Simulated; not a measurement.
Level of theory: DFT PBE, scalar-relativistic, plane waves, PAW. All cells share a 420 eV cutoff and Γ-centred k meshes spaced at most about 0.3 Å⁻¹ (2π included). No spin polarisation.

Temperature and zero-point effects are left out.

**Question.** Which of these relaxed structures of MgF2 is the lowest in energy?
1.

Space group Fm-3m (No. 225). a = 4.998 Å, b = 4.998 Å, c = 4.998 Å, α = 90.00°, β = 90.00°, γ = 90.00°
| atom | site | symmetry | x | y | z |
| --- | --- | --- | --- | --- | --- |
| Mg | 4a | m-3m | 0.0000 | 0.0000 | 0.0000 |
| F | 8c | -43m | 0.2500 | 0.7500 | 0.7500 |

2.

Space group P4_2/mnm (No. 136). a = 4.698 Å, b = 4.698 Å, c = 3.093 Å, α = 90.00°, β = 90.00°, γ = 90.00°
| atom | site | symmetry | x | y | z |
| --- | --- | --- | --- | --- | --- |
| Mg | 2a | m.mm | 0.0000 | 0.0000 | 0.0000 |
| F | 4f | m.2m | 0.3036 | 0.3036 | 0.0000 |

3.

Space group P-6m2 (No. 187). a = 2.985 Å, b = 2.985 Å, c = 5.832 Å, α = 90.00°, β = 90.00°, γ = 120.00°
```csv
atom,site,symmetry,x,y,z
Mg,1a,-6m2,0.0000,0.0000,0.0000
F,2h,3m.,0.3333,0.6667,0.1951
```

**Answer.** 2. The next of these, cell 1, lies 160 meV/atom higher. Forms: cell 2 rutile type, P4_2/mnm; cell 1 fluorite type, Fm-3m; cell 3 P-6m2. Counting F atoms around Mg (those within 1.25 times the shortest such distance or 1.15 times the sum of covalent radii): cell 2 has Mg 6; cell 1 has Mg 8; cell 3 has Mg 6. Origin: cell 1 and cell 3, invented; cell 2, reached from a cell as deposited in COD, among other starts.

No dispersion correction is applied, so the spacing and binding between layers, chains or molecules are poorly described (P-6m2), and this can change margins and order among such cells. Cells relaxed within their symmetry can be saddle points. Some candidate types were left out of the draw beforehand, so a known form may be missing.
